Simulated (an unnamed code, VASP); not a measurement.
**Two plane-wave programs on NaHF2**

The input INCAR:

```
  ALGO = Normal
  EDIFF = 1E-7
  ENCUT = 520
  GGA = PE
  ISIF = 2
  ISMEAR = -1
  LASPH = True
  LCHARG = False
  LREAL = False
  LWAVE = False
  NBANDS = 19
  NELM = 60
  PREC = Accurate
  SIGMA = 0.05
```

File KPOINTS:

```
k-points
0
Gamma
  9 9 9
```

File POSCAR:

```
NaHF2
1.0
    1.7135241492      0.9893036288      4.5213888029
   -1.7135241492      0.9893036288      4.5213888029
    0.0000000000     -1.9786072577      4.5213888029
Na F H
1 2 1
Direct
    0.0000000000      0.0000000000      0.0000000000
    0.5824000000      0.5824000000      0.5824000000
    0.4176000000      0.4176000000      0.4176000000
    0.5000000000      0.5000000000      0.5000000000
```

File input.yaml:

```yaml
crystal:
  lattice:
    - [1.7135241492, 0.9893036288, 4.5213888029]
    - [-1.7135241492, 0.9893036288, 4.5213888029]
    - [0.0, -1.9786072577, 4.5213888029]
  atoms:
    - { symbol: Na, position: [0.0, 0.0, 0.0] }
    - { symbol: F, position: [0.5824, 0.5824, 0.5824] }
    - { symbol: F, position: [0.4176, 0.4176, 0.4176] }
    - { symbol: H, position: [0.5, 0.5, 0.5] }
hamiltonian:
  xc: pbe
  pseudopotentials: { kind: paw }
kpoints:
  mp_grid: { grid: [9, 9, 9] }
scf:
  occupations: { method: fermi_dirac, width: 0.05 }
output:
  forces: true
  stress: true
  eigenvalues: true
```

Change from the starting cell: volume scaled by 0.96.

Alike in both runs: task single point; functional PBE; k mesh 9 × 9 × 9; occupations fermi-dirac, width 0.05 eV; no spin polarisation.

```csv
,VASP,unnamed code
version,VASP 6.6.1,unnamed code
potentials or method,"VASP PAW PBE potentials, release 64 (Na_pv, F, H)",unnamed-code PAW
plane-wave cutoff (eV),520,420
valence electrons in the cell,22,24
```

The unnamed code gave:

```
gap on the k mesh at the Fermi level (eV)       : 7.12
least direct gap on the mesh (eV)               : 7.24
pressure (GPa)                                  : 4.5
largest component of the traceless stress (GPa) : 3.91
rms of the force components (eV/Å)              : 0.266
```

Question: Which values does VASP return?

Answer: gap on the k mesh at the Fermi level (eV): 7.10; least direct gap on the mesh (eV): 7.23; pressure (GPa): 4.4; largest component of the traceless stress (GPa): 4.34; rms of the force components (eV/Å): 0.292.

Atom by atom the forces differ by 0.026 eV/Å (rms over components). The two sets of potentials don't hold the same shells in valence.

Caveats: an odd mesh through Γ misses points on the zone boundary, where band edges often lie (VASP); odd divisions of the mesh miss points on the zone boundary, where band edges often lie, so the gap on the mesh can be too wide (unnamed code); the pressure holds a Pulay correction of +0.6 GPa for the finite cutoff (unnamed code).

Run times:

- unnamed code: 1.8 s of wall time on 2 threads of an Intel Xeon at 2.7 GHz, started by `dft run input.yaml --threads 2 --pin off --max-ram 5120MiB --backend cpu --events-out ev --progress --plain --runs-dir out`.

Each time is that of a single run on a shared host, so it is rough. A time includes anything else that the run computed. The unnamed code was a development build. These times show the scale of the cost.
